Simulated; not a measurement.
# CdCl2: stationary points along a deformation path

Computed with DFT LDA, scalar-relativistic, plane waves, PAW. Cutoff 420 eV, Γ-centred 9×9×9 k-points, Gaussian smearing of 0.05 eV. No spin polarisation. Energies are free energies at this smearing, counted from the undisturbed cell; pressure is positive in compression.

Reference structure (as given, not relaxed at this level; it stands at -3.7 GPa, and it needn't be the usual structure):

```xyz
3
Lattice="1.9267 1.1124 5.8192 -1.9267 1.1124 5.8192 0.0000 -2.2248 5.8192" Properties=species:S:1:pos:R:3 pbc="T T T"
Cd    0.0000    0.0000    0.0000
Cl    0.0000    0.0000   13.0932
Cl    0.0000    0.0000    4.3644
```

The cell holds layers and no dispersion correction was added, so their binding is poorly described.

At fixed volume and fractional coordinates, lengths along (0.000, 0.000, 1.000) are scaled against those across it; ρ is that ratio over its starting value. V = 24.944 Å³/atom. Δσ is the stress along the axis less the mean stress across it (compression positive).

| ρ | ΔE (meV/atom) | Δσ (GPa) | space group |
| --- | --- | --- | --- |
| 0.800 | 75.3 | 5.53 | R-3m |
| 0.850 | 43.6 | 4.49 | R-3m |
| 0.920 | 13.8 | 2.70 | R-3m |
| 0.960 | 4.3 | 1.58 | R-3m |
| 1.000 | 0.0 | 0.42 | R-3m |
| 1.050 | 1.6 | -1.08 | R-3m |
| 1.100 | 10.5 | -2.63 | R-3m |
| 1.200 | 48.7 | -5.90 | R-3m |
| 1.300 | 112.0 | -9.43 | R-3m |

Question: How does the stress give the slope of the energy, and where is the energy stationary?

Answer: Along the path d ln(length) is 2/3 d ln ρ on the axis and −1/3 d ln ρ across it, so dE/d ln ρ = −(2/3) V Δσ: the energy falls with ρ where Δσ is positive. Δσ vanishes or changes sign between ρ = 1.000 and 1.050, a minimum (near 1.01 by linear interpolation). Pairs of stationary points between two samples would go unseen, and could change a minimum read from distant neighbours into a maximum.

Question: Integrate that slope from ρ = 1 to 0.850 by the trapezoid rule.

Answer: With V/N in Å³ and 1 eV/Å³ = 160.2 GPa the slopes at ρ = 1.000, 0.960, 0.920, 0.850 are -44, -164, -280, -466 meV/atom per unit of ln ρ. The steps add 4.2 + 9.5 + 29.5 = 43.2 meV/atom, against 43.6 from the energies; the trapezoid rule misses the curvature of the slope within each step.

Forces appear on the atoms along this scan, and letting them relax would lower the energy and soften the response.

Run times: 9 of the runs behind this (LDA single point; inputs of 3 atoms) needed 3.9 to 5.2 s of wall time each (median 4.7 s), on one thread (processor not recorded). The program was a development build.
